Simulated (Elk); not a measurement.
# MoS2 in Elk: the effect of functional

The system is MoS2.

```
Mo S
1.0
     3.16900    0.00000    0.00000
    -1.58450    2.74443    0.00000
     0.00000    0.00000   12.32400
Mo S
2 4
Direct
  0.66667 0.33333 0.75000
  0.33333 0.66667 0.25000
  0.66667 0.33333 0.37700
  0.33333 0.66667 0.87700
  0.66667 0.33333 0.12300
  0.33333 0.66667 0.62300
```

Alike in all runs:

```yaml
Program: Elk 11.2.3 (patched build)
Task: band structure
Potentials_or_basis: APW+lo
rgkmax: 8
k_mesh: 10 × 10 × 3
Occupations: fermi-dirac, width 0.05 eV
Spin: no spin polarisation
```

**Question.** One run gave: gap on the mesh 1.15 eV. Which functional did it use?
A. TB-mBJ
B. PBE
C. PBEsol
D. LDA

**Answer.** A.

```csv
functional,gap on the mesh (eV)
PBEsol,0.88
LDA,0.85
PBE,0.93
TB-mBJ,1.15
```

Caveats: some core charge leaks from the spheres; this is a model potential without an energy functional, so only levels have meaning (some runs).

A k mesh can miss the band edges.

Wall-clock times with 6 atoms in the input: LDA band structure, 54 s; PBEsol band structure, 55 s; PBE band structure, 59 s; TB-mBJ band structure, 7.1 min. They ran on 8 threads of Arm Neoverse V2. This isn't a like-for-like benchmark. The hosts were shared with other jobs, which can slow a run.
